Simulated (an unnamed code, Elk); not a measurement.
**CuCl: Fourier components of the all-electron density**

```
CELL_PARAMETERS angstrom
0.00000 2.71010 2.71010
2.71010 0.00000 2.71010
2.71010 2.71010 0.00000
ATOMIC_POSITIONS crystal
Cu 0.00000 0.00000 0.00000
Cl 0.75000 0.75000 0.75000
```

Atoms are numbered in the order listed.

The cell is COD entry 9013925, as deposited and not checked against the literature; nothing was relaxed.

Method: Elk 11.2.3 with local patches, DFT, PBE, all-electron APW+lo, Dirac cores, scalar-relativistic bands.

Numerical set-up: a Γ-centred 11×11×11 k mesh, Fermi–Dirac smearing of 0.0544 eV, R·Kmax = 8 on the mean sphere radius, lmax = 10, no spin polarisation; local orbitals for empty d or f shells were added to the species files; the unnamed code's LAPW agrees with Elk's plain run of this crystal within 0.15 eV in the gap (where the two part, Elk's levels and gaps are left out).

|F| is in electrons for the cell listed above (2 atoms), for atoms at rest (no thermal factor, no anomalous dispersion); h k l refer to that cell's reciprocal vectors, one member of each set of equal d and |F|.

```csv
h k l,count,d (Å),sin θ/λ (1/Å),F modulus (e)
1 0 0,8,3.1294,0.160,28.24
1 0 1,6,2.7101,0.184,11.37
1 0 -1,12,1.9163,0.261,31.46
2 1 2,24,1.6343,0.306,21.64
0 2 0,8,1.5647,0.320,9.83
2 0 2,6,1.3551,0.369,25.92
0 2 -1,24,1.2435,0.402,18.34
2 -1 1,24,1.2120,0.413,8.06
3 2 3,24,1.1064,0.452,?
3 0 0,8,1.0431,0.479,16.06
1 -2 -2,24,1.0431,0.479,16.08
4 2 2,12,0.9582,0.522,?
1 2 -2,48,0.9162,0.546,14.45
3 3 4,24,0.9034,0.553,5.59
3 0 3,6,0.9034,0.553,5.59
1 3 4,24,0.8570,0.583,18.57
0 4 1,24,0.8266,0.605,13.21
4 2 4,24,0.8171,0.612,4.83
0 0 4,8,0.7823,0.639,17.17
4 0 3,24,0.7590,0.659,12.21
0 3 -2,24,0.7590,0.659,12.21
3 -2 1,24,0.7516,0.665,4.28
2 5 1,48,0.7243,0.690,?
1 1 5,24,0.7056,0.709,11.39
4 2 -1,48,0.7056,0.709,11.41
4 0 4,6,0.6775,0.738,15.05
0 2 5,24,0.6622,0.755,10.73
1 5 0,24,0.6573,0.761,3.64
1 4 5,24,0.6573,0.761,3.63
3 0 -3,12,0.6388,0.783,14.23
```

**Question.** Fill in the row 4 2 2.

**Answer.** |F| = 20.34 e.

**Question.** Fill in the row 2 5 1.

**Answer.** |F| = 16.02 e.

**Question.** Fill in the row 3 2 3.

**Answer.** |F| = 22.66 e.

**Question.** What is F(000)?

**Answer.** The number of electrons in the cell, 46.

Wall time of the runs with 2 atoms in the input: unnamed code, 48 s on one thread (processor not recorded). Some hosts were shared, so the times are rough. The unnamed code was a development build.
